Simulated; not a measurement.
Set up this calculation, as the native input.

| Item | Value |
| --- | --- |
| Task | band structure |
| Functional | r2SCAN |
| Potentials or basis | built-in PAW |
| Cutoff | 500 eV (not typed: the program's choice for these potentials) |
| k mesh | 6 × 6 × 6 |
| Occupations | fermi-dirac, width 0.05 eV |
| Spin | spin-orbit coupling, no magnetisation |
| Path | [["G", "X", "W", "K", "G", "L", "U", "W", "L", "K"], ["U", "X"]] |
| Points for each segment of the path | 14 |

Crystal: BaO.

```
Ba O
1.0
     0.00000    2.75000    2.75000
     2.75000    0.00000    2.75000
     2.75000    2.75000    0.00000
Ba O
1 1
Direct
  0.00000 0.00000 0.00000
  0.50000 0.50000 0.50000
```

One way to write it, as run:

input.yaml

```yaml
crystal:
  lattice:
    - [0.0, 2.75, 2.75]
    - [2.75, 0.0, 2.75]
    - [2.75, 2.75, 0.0]
  atoms:
    - { symbol: Ba, position: [0.0, 0.0, 0.0] }
    - { symbol: O, position: [0.5, 0.5, 0.5] }
hamiltonian:
  xc: r2scan
  pseudopotentials: { kind: paw_fr }
magnetization:
  noncollinear: true
  spin_orbit: true
kpoints:
  mp_grid: { grid: [6, 6, 6] }
  band_path:
    path:
      - [[0.0, 0.0, 0.0], [0.5, 0.0, 0.5], [0.5, 0.25, 0.75], [0.375, 0.375, 0.75], [0.0, 0.0, 0.0], [0.5, 0.5, 0.5], [0.625, 0.25, 0.625], [0.5, 0.25, 0.75], [0.5, 0.5, 0.5], [0.375, 0.375, 0.75]]
      - [[0.625, 0.25, 0.625], [0.5, 0.0, 0.5]]
    npoints: 14
scf:
  occupations: { method: fermi_dirac, width: 0.05 }
  n_extra_bands: 6
output:
  forces: true
  stress: true
  eigenvalues: true
  fatbands: true
```

Potentials or basis: built-in PAW.

Command:

```bash
$ dft run input.yaml --threads 2 --pin off --max-ram 5632MiB --backend cpu --events-out ev --progress --plain --runs-dir out
```

Results of the run:

- Pressure: 1.9 GPa
- Band gap on the k mesh: 2.26 eV, direct
- Band gap along the path: 2.26 eV, direct

Caveat: the PAW data sets come from PBE, with cores solved anew for the run's functional, which leaves a small shift of forces and pressure.

Wall time 9.8 s on 2 threads of Intel(R) Xeon(R) 6975P-C (Granite Rapids), with other jobs on the host, peak memory 0.6 GiB.
